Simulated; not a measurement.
Input, command and steps of a relaxation.

```yaml
crystal:
  lattice:
    - [0.0, 5.8698097499, -5.8698097499]
    - [-5.8698097499, 0.0, -5.8698097499]
    - [-5.8698097499, 5.8698097499, 0.0]
  atoms:
    - { symbol: Ca, position: [0.0, 0.5, 0.0] }
    - { symbol: Ca, position: [0.5, 0.5, 0.0] }
    - { symbol: Ca, position: [0.0, 0.0, 0.0] }
    - { symbol: Ca, position: [0.5, 0.0, 0.0] }
    - { symbol: Ca, position: [0.0, 0.5, 0.5] }
    - { symbol: Ca, position: [0.5, 0.5, 0.5] }
    - { symbol: Ca, position: [0.0, 0.0, 0.5] }
    - { symbol: Ca, position: [0.5, 0.0, 0.5] }
    - { symbol: Se, position: [0.75, 0.75, 0.25] }
    - { symbol: Se, position: [0.25, 0.75, 0.25] }
    - { symbol: Se, position: [0.75, 0.25, 0.25] }
    - { symbol: Se, position: [0.25, 0.25, 0.25] }
    - { symbol: Se, position: [0.75, 0.75, 0.75] }
    - { symbol: Se, position: [0.25, 0.75, 0.75] }
    - { symbol: Se, position: [0.75, 0.25, 0.75] }
    - { symbol: Se, position: [0.25, 0.25, 0.75] }
    - { symbol: "N", position: [0.1379409076, 0.6148022818, 0.1309294218], spin: 1.0 }
basis:
  ecutwfc: 420
  xc_grid: 2
kpoints:
  mp_grid: { grid: [2, 2, 2], shift: [0.0, 0.0, 0.0] }
hamiltonian:
  xc: pbesol
scf:
  occupations: { method: gaussian, width: 0.02 }
output:
  forces: true
  stress: false
  eigenvalues: true
  populations: true
magnetization:
  spin_polarized: true
relax:
  adjacent_minimum: "off"
  f_tol: 0.02
  max_steps: 60
```

```bash
dft run input.yaml --threads 4 --pin off --max-ram 8192MiB --backend cpu --events-out ev --progress --plain --runs-dir out
```

Computed with an electronic-structure code, DFT PBEsol, scalar-relativistic, plane waves, PAW.

The cell holds a point defect: N interstitial, neutral.

Of 9 frames 9 are shown, positions in Å and forces in eV/Å; the SCF threshold varies from step to step.

```xyz
17
Lattice="0.0000 5.8698 -5.8698 -5.8698 0.0000 -5.8698 -5.8698 5.8698 0.0000" Properties=species:S:1:pos:R:3:forces:R:3 pbc="T T T" step=1 free_energy_over_end_meV_per_atom=114.58
Ca   -2.9349    0.0000   -2.9349   -0.1757    0.0153   -0.1480
Ca   -2.9349    2.9349   -5.8698   -0.0744   -0.1561    0.0419
Ca    0.0000    0.0000    0.0000    0.0993    0.0033    0.1306
Ca    0.0000    2.9349   -2.9349    0.1379   -0.0011   -0.1136
Ca   -5.8698    2.9349   -2.9349    0.0552   -0.1978   -0.0929
Ca   -5.8698    5.8698   -5.8698   -0.0043    0.0942   -0.0288
Ca   -2.9349    2.9349    0.0000   -0.1197   -0.0282    0.1442
Ca   -2.9349    5.8698   -2.9349    0.0232    0.1206   -0.0022
Se   -5.8698    5.8698   -8.8047   -0.6107   -0.6227    0.5154
Se   -5.8698    2.9349   -5.8698   -0.3444    0.0907   -0.3387
Se   -2.9349    5.8698   -5.8698   -0.0086    0.0422    0.0131
Se   -2.9349    2.9349   -2.9349    0.2146    0.1094    0.2297
Se   -8.8047    8.8047   -8.8047   -0.0277   -0.0123   -0.0383
Se   -8.8047    5.8698   -5.8698    0.4608   -0.6016   -0.5780
Se   -5.8698    8.8047   -5.8698    0.0488   -0.0204    0.0382
Se   -5.8698    5.8698   -2.9349    0.0129    0.0330   -0.0082
N    -4.3773    1.5782   -4.4185    0.3129    1.1313    0.2357
17
Lattice="0.0000 5.8698 -5.8698 -5.8698 0.0000 -5.8698 -5.8698 5.8698 0.0000" Properties=species:S:1:pos:R:3:forces:R:3 pbc="T T T" step=2 free_energy_over_end_meV_per_atom=81.15
Ca   -2.9975    0.0128   -2.9872   -0.1756    0.0816   -0.1545
Ca   -2.9239    2.9239   -5.8837   -0.1894   -0.2454    0.1722
Ca    0.0507    0.0181    0.0617    0.0692    0.0057    0.0887
Ca    0.0443    2.9036   -2.9747    0.0754   -0.0732   -0.0454
Ca   -5.8735    2.8992   -2.9370    0.1563   -0.2529   -0.1691
Ca   -5.8508    5.8910   -5.8509    0.0160   -0.0274    0.0359
Ca   -2.9744    2.9031    0.0449   -0.0483   -0.0640    0.0790
Ca   -2.9630    5.9061   -2.9647   -0.0681    0.0386   -0.0513
Se   -5.9919    5.7536   -8.7070   -0.0684   -0.3057    0.0758
Se   -5.9427    2.9571   -5.9447    0.2576   -0.2080    0.2764
Se   -2.9213    5.8699   -5.8860    0.0096   -0.0394   -0.0454
Se   -2.8626    2.9877   -2.8610   -0.5960   -0.5135   -0.6096
Se   -8.8031    8.8123   -8.8080    0.0022    0.0306   -0.0086
Se   -8.7232    5.7654   -5.9816   -0.0027   -0.2348    0.0314
Se   -5.8639    8.8079   -5.8697   -0.0110    0.0121   -0.0181
Se   -5.8884    5.8614   -2.9184   -0.0512   -0.0529    0.0112
N    -4.3298    1.7428   -4.3881    0.6242    1.8484    0.3313
17
Lattice="0.0000 5.8698 -5.8698 -5.8698 0.0000 -5.8698 -5.8698 5.8698 0.0000" Properties=species:S:1:pos:R:3:forces:R:3 pbc="T T T" step=3 free_energy_over_end_meV_per_atom=58.30
Ca   -3.0186    0.0128   -3.0037   -0.1430    0.0577   -0.1479
Ca   -2.9257    2.9111   -5.8863    0.1183   -0.0573   -0.1808
Ca    0.0625    0.0174    0.0780    0.0511    0.0037    0.0514
Ca    0.0466    2.8878   -2.9799    0.1137   -0.1043   -0.0426
Ca   -5.8736    2.8787   -2.9414   -0.0097   -0.1659   -0.0293
Ca   -5.8487    5.8881   -5.8464    0.0107   -0.0620    0.0604
Ca   -2.9803    2.8890    0.0473   -0.0456   -0.0766    0.1100
Ca   -2.9719    5.9053   -2.9712   -0.0985    0.0574   -0.0624
Se   -6.0188    5.7154   -8.6863    0.1671   -0.0181   -0.1649
Se   -5.9419    2.9497   -5.9433    0.2216   -0.1189    0.2682
Se   -2.9196    5.8626   -5.8918    0.0196   -0.0346   -0.0602
Se   -2.8770    2.9750   -2.8763   -0.7697   -0.5252   -0.8012
Se   -8.8055    8.8097   -8.8116   -0.0261    0.0233   -0.0293
Se   -8.7103    5.7336   -6.0006   -0.1194   -0.0647    0.1664
Se   -5.8636    8.8037   -5.8703   -0.0061    0.0184   -0.0148
Se   -5.8965    5.8510   -2.9146   -0.0608   -0.0442    0.0169
N    -4.2722    1.9251   -4.3578    0.5768    1.1112    0.8600
17
Lattice="0.0000 5.8698 -5.8698 -5.8698 0.0000 -5.8698 -5.8698 5.8698 0.0000" Properties=species:S:1:pos:R:3:forces:R:3 pbc="T T T" step=4 free_energy_over_end_meV_per_atom=33.47
Ca   -3.0319    0.0070   -3.0179   -0.1378    0.0253   -0.1763
Ca   -2.9179    2.8991   -5.9007    0.2140   -0.0148   -0.3638
Ca    0.0698    0.0184    0.0840    0.0466    0.0282    0.0026
Ca    0.0415    2.8763   -2.9817    0.1167   -0.0743   -0.0100
Ca   -5.8865    2.8646   -2.9364   -0.1621   -0.0813    0.0663
Ca   -5.8483    5.8827   -5.8447   -0.0293   -0.1115    0.0316
Ca   -2.9829    2.8777    0.0415    0.0013   -0.0199    0.1001
Ca   -2.9802    5.9021   -2.9784   -0.0761    0.0799   -0.0115
Se   -6.0170    5.7056   -8.6931    0.1839    0.0668   -0.2276
Se   -5.9288    2.9438   -5.9257   -0.0525   -0.0553   -0.0717
Se   -2.9168    5.8551   -5.9014   -0.0065   -0.0411   -0.0326
Se   -2.9337    2.9407   -2.9345   -0.4269   -0.0806   -0.4555
Se   -8.8130    8.8075   -8.8202   -0.0523   -0.0233   -0.0504
Se   -8.7131    5.7194   -5.9998   -0.1749    0.0037    0.1152
Se   -5.8621    8.8025   -5.8701   -0.0154   -0.0028   -0.0073
Se   -5.9059    5.8424   -2.9122   -0.0324   -0.0385   -0.0073
N    -4.1883    2.0713   -4.2650    0.6037    0.3392    1.0984
17
Lattice="0.0000 5.8698 -5.8698 -5.8698 0.0000 -5.8698 -5.8698 5.8698 0.0000" Properties=species:S:1:pos:R:3:forces:R:3 pbc="T T T" step=5 free_energy_over_end_meV_per_atom=26.48
Ca   -3.0459    0.0079   -3.0379   -0.0718    0.0773   -0.0937
Ca   -2.9092    2.8815   -5.9216   -0.0705   -0.0101   -0.1897
Ca    0.0708    0.0202    0.0781   -0.0687    0.0568   -0.0882
Ca    0.0480    2.8673   -2.9891    0.0183   -0.0632    0.1315
Ca   -5.9060    2.8520   -2.9289   -0.1314    0.0020   -0.0918
Ca   -5.8591    5.8659   -5.8515    0.0005   -0.2075    0.0144
Ca   -2.9878    2.8719    0.0457    0.1339   -0.0504    0.0118
Ca   -2.9869    5.9131   -2.9812   -0.0544    0.0579   -0.0408
Se   -6.0043    5.7056   -8.7198    0.1030    0.1379   -0.1882
Se   -5.9370    2.9325   -5.9375   -0.2763    0.0951   -0.2893
Se   -2.9216    5.8460   -5.9101   -0.0280   -0.0568   -0.0253
Se   -2.9627    2.9436   -2.9625    1.1242    1.0266    1.1309
Se   -8.8211    8.8080   -8.8292   -0.0408   -0.0463   -0.0323
Se   -8.7342    5.7132   -5.9943   -0.1441    0.1147    0.0591
Se   -5.8636    8.7970   -5.8719   -0.0484   -0.0353   -0.0331
Se   -5.9142    5.8340   -2.9176   -0.0272   -0.0430   -0.0291
N    -4.0801    2.1562   -4.1267   -0.4172   -1.0552   -0.2450
17
Lattice="0.0000 5.8698 -5.8698 -5.8698 0.0000 -5.8698 -5.8698 5.8698 0.0000" Properties=species:S:1:pos:R:3:forces:R:3 pbc="T T T" step=6 free_energy_over_end_meV_per_atom=11.46
Ca   -3.0395    0.0394   -3.0373   -0.0562    0.1147   -0.0617
Ca   -2.9388    2.8664   -5.8995   -0.1115    0.0127   -0.0795
Ca    0.0271    0.0047    0.0275   -0.1057   -0.0599   -0.1024
Ca    0.0685    2.8631   -2.9898    0.0228   -0.0203    0.0808
Ca   -5.8881    2.8485   -2.9526   -0.0419    0.0229   -0.1158
Ca   -5.8940    5.8218   -5.8886    0.0134   -0.0890    0.0062
Ca   -2.9899    2.8652    0.0663    0.0816   -0.0241    0.0263
Ca   -2.9901    5.9553   -2.9853   -0.0291    0.0626   -0.0369
Se   -5.9819    5.7250   -8.7840   -0.0827    0.0437   -0.0251
Se   -5.9531    2.9067   -5.9525   -0.2254    0.1109   -0.2424
Se   -2.9553    5.8300   -5.9183   -0.0062    0.0017   -0.0016
Se   -2.8935    3.0354   -2.8924    0.5491    0.4008    0.5307
Se   -8.8093    8.8338   -8.8152   -0.0494   -0.1055   -0.0442
Se   -8.7907    5.7270   -5.9773   -0.0022    0.0393   -0.1106
Se   -5.8828    8.7692   -5.8871   -0.0273   -0.0327   -0.0228
Se   -5.9202    5.8241   -2.9547   -0.0026    0.0055   -0.0017
N    -3.9835    2.1002   -4.0155    0.0727   -0.4835    0.2001
17
Lattice="0.0000 5.8698 -5.8698 -5.8698 0.0000 -5.8698 -5.8698 5.8698 0.0000" Properties=species:S:1:pos:R:3:forces:R:3 pbc="T T T" step=7 free_energy_over_end_meV_per_atom=2.13
Ca   -3.0312    0.0405   -3.0322   -0.0245    0.0251   -0.0221
Ca   -3.0007    2.8608   -5.8595   -0.0597   -0.0473    0.0239
Ca   -0.0494   -0.0529   -0.0503    0.0065    0.0185    0.0076
Ca    0.1093    2.8767   -2.9915   -0.0522   -0.0089   -0.0104
Ca   -5.8555    2.8559   -3.0045    0.0305   -0.0416   -0.0591
Ca   -5.9285    5.7992   -5.9283   -0.0058    0.0253   -0.0084
Ca   -2.9883    2.8774    0.1063   -0.0124   -0.0122   -0.0544
Ca   -3.0008    5.9834   -3.0024    0.0102   -0.0320    0.0076
Se   -5.9835    5.7567   -8.8381   -0.0992   -0.0621    0.0012
Se   -5.9721    2.8925   -5.9752   -0.1206    0.0253   -0.1182
Se   -2.9943    5.8269   -5.9247   -0.0038    0.0106    0.0097
Se   -2.7954    3.0861   -2.7980    0.2637    0.2455    0.2722
Se   -8.7957    8.8257   -8.7997    0.0069   -0.0063    0.0118
Se   -8.8396    5.7574   -5.9848    0.0119   -0.0617   -0.1020
Se   -5.9087    8.7453   -5.9116    0.0014   -0.0231    0.0015
Se   -5.9236    5.8250   -2.9957    0.0114    0.0121   -0.0034
N    -3.8572    2.0591   -3.8660    0.0366   -0.0674    0.0434
17
Lattice="0.0000 5.8698 -5.8698 -5.8698 0.0000 -5.8698 -5.8698 5.8698 0.0000" Properties=species:S:1:pos:R:3:forces:R:3 pbc="T T T" step=8 free_energy_over_end_meV_per_atom=0.10
Ca   -3.0373    0.0413   -3.0378    0.0223   -0.0036    0.0181
Ca   -3.0385    2.8336   -5.8375    0.0354    0.0493   -0.0171
Ca   -0.0657   -0.0568   -0.0692   -0.0324   -0.0430   -0.0315
Ca    0.1196    2.8689   -3.0114    0.0257   -0.0230   -0.0217
Ca   -5.8331    2.8329   -3.0406   -0.0189    0.0472    0.0324
Ca   -5.9464    5.8021   -5.9503    0.0227    0.0047    0.0285
Ca   -3.0100    2.8675    0.1191   -0.0191   -0.0216    0.0272
Ca   -3.0041    5.9930   -3.0074   -0.0338    0.0174   -0.0341
Se   -5.9993    5.7473   -8.8635    0.0321    0.0083    0.0088
Se   -5.9994    2.8854   -6.0010    0.0123    0.0152    0.0114
Se   -3.0096    5.8216   -5.9237   -0.0094   -0.0226   -0.0246
Se   -2.7215    3.1475   -2.7187   -0.0156   -0.0096   -0.0175
Se   -8.7882    8.8238   -8.7901    0.0133    0.0267    0.0137
Se   -8.8599    5.7469   -6.0016    0.0069    0.0058    0.0305
Se   -5.9247    8.7364   -5.9270   -0.0160   -0.0032   -0.0151
Se   -5.9212    5.8218   -3.0129   -0.0249   -0.0218   -0.0089
N    -3.7757    2.1029   -3.7824    0.0001   -0.0259    0.0004
17
Lattice="0.0000 5.8698 -5.8698 -5.8698 0.0000 -5.8698 -5.8698 5.8698 0.0000" Properties=species:S:1:pos:R:3:forces:R:3 pbc="T T T" step=9 free_energy_over_end_meV_per_atom=0.00
Ca   -3.0347    0.0417   -3.0360   -0.0027    0.0074   -0.0040
Ca   -3.0325    2.8418   -5.8370   -0.0074   -0.0049    0.0077
Ca   -0.0711   -0.0661   -0.0737    0.0040    0.0041    0.0038
Ca    0.1219    2.8657   -3.0128    0.0005    0.0064    0.0095
Ca   -5.8329    2.8404   -3.0354    0.0072   -0.0039   -0.0074
Ca   -5.9446    5.7993   -5.9466   -0.0071   -0.0064   -0.0073
Ca   -3.0106    2.8644    0.1209    0.0092    0.0073    0.0013
Ca   -3.0091    5.9977   -3.0125    0.0059   -0.0015    0.0068
Se   -5.9958    5.7488   -8.8620   -0.0014   -0.0009   -0.0015
Se   -5.9961    2.8840   -5.9982   -0.0019    0.0016   -0.0020
Se   -3.0118    5.8188   -5.9284   -0.0016   -0.0002    0.0003
Se   -2.7243    3.1517   -2.7229   -0.0100   -0.0122   -0.0117
Se   -8.7853    8.8293   -8.7873   -0.0007    0.0007   -0.0014
Se   -8.8598    5.7482   -5.9984   -0.0012   -0.0010   -0.0014
Se   -5.9261    8.7330   -5.9285    0.0010   -0.0030    0.0011
Se   -5.9260    5.8189   -3.0144    0.0002   -0.0003   -0.0012
N    -3.7764    2.0982   -3.7829    0.0059    0.0068    0.0075
```

It took 5.9 min on 4 threads of Arm Neoverse V1, with other jobs on the host, peak memory 2.7 GiB.

The state reached may not be the lowest one.